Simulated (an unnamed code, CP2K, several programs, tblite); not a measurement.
Energy against volume for Cs2SiAs2 (started from an entry of an open crystallographic database), at fixed shape and fractional coordinates, computed by several methods (PBE and r2SCAN, where shown, with plane waves in the unnamed code); the cell shown is that of r2SCAN. With free coordinates or axes held, a curve is too stiff, and on another method's shape its minimum isn't the method's own volume. It is orthorhombic, Ibam (No. 72); a = 7.674 Å, b = 14.603 Å, c = 6.452 Å in the conventional setting, 36.15 Å³ an atom. Cs is surrounded by 6 As at 3.60–4.02 Å and 2 Si at 3.70 Å; Si is surrounded by 4 As at 2.39 Å and 4 Cs at 3.70 Å; As is surrounded by 2 Si at 2.39 Å and 6 Cs at 3.60–4.02 Å. The values are computed, spin-unpolarised, and not measurements. Energies count from each curve's lowest point; fits are third-order Birch-Murnaghan.

```
Cs Si As
1.0
    -3.83692    7.30156    3.22607
     3.83692   -7.30156    3.22607
     3.83692    7.30156   -3.22607
Cs Si As
4 2 4
Cartesian
  2.5582 5.1712 0.0000
  1.2787 2.1303 3.2261
  -2.5582 5.1712 3.2261
  6.3952 2.1303 0.0000
  3.8369 0.0000 1.6130
  0.0000 7.3016 1.6130
  2.6610 1.3187 0.0000
  1.1759 5.9829 3.2261
  1.1759 8.6202 0.0000
  2.6610 -1.3187 3.2261
```

PBE/SZV (CP2K), on the shape of the cell shown:
```tsv
V (Å³/atom)	E (meV/atom)
31.814	299.10
33.983	161.59
36.152	74.10
38.321	23.48
40.490	0.00
```
The lowest point is an end point, so the minimum isn't bracketed.

Task: r2SCAN, on the shape of its own relaxed cell, gives
```csv
V (Å³/atom),E (meV/atom)
33.983,14.72
35.067,3.47
36.152,0.00
37.237,3.13
38.321,11.85
```
What equilibrium volume and bulk modulus follow?

Result: V₀ = 36.15 Å³ an atom and B₀ = 32 GPa.

Task: PBE/DZVP (CP2K), on the shape of the cell shown, gives
```
V (Å³/atom)  E (meV/atom)
     31.814         97.02
     33.983         30.00
     36.152          1.17
     38.321          0.00
     40.490         18.86
```
What equilibrium volume and bulk modulus follow?

Result: V₀ = 37.32 Å³ an atom and B₀ = 29 GPa.

Task: PBE, on the shape of its own relaxed cell, gives
```tsv
V (Å³/atom)	E (meV/atom)
35.043	13.44
36.161	3.18
37.279	0.00
38.398	2.82
39.516	10.72
```
What equilibrium volume and bulk modulus follow?

Result: V₀ = 37.28 Å³ an atom and B₀ = 29 GPa.

GFN2-xTB (tblite), on the shape of the cell shown, as a cluster of 80 atoms at the zone centre:
```tsv
V (Å³/atom)	E (meV/atom)
31.814	0.00
33.983	15.86
36.152	42.65
38.321	77.29
40.490	118.66
```
This method gives a far smaller gap than DFT in a full basis, or none.
The lowest point is an end point, so the minimum isn't bracketed.

Spin-orbit coupling is left out.

Wall time of the runs, where recorded: PBE single point in the unnamed code (5 runs, 10 atoms), 15 to 18 s each on 2 threads; r2SCAN single point in the unnamed code (5 runs, 10 atoms), 34 to 41 s each on 2 threads. They ran on Arm Neoverse V2. The times give a sense of scale, and aren't a controlled comparison. The hosts were shared with other jobs. The unnamed code was a development build.
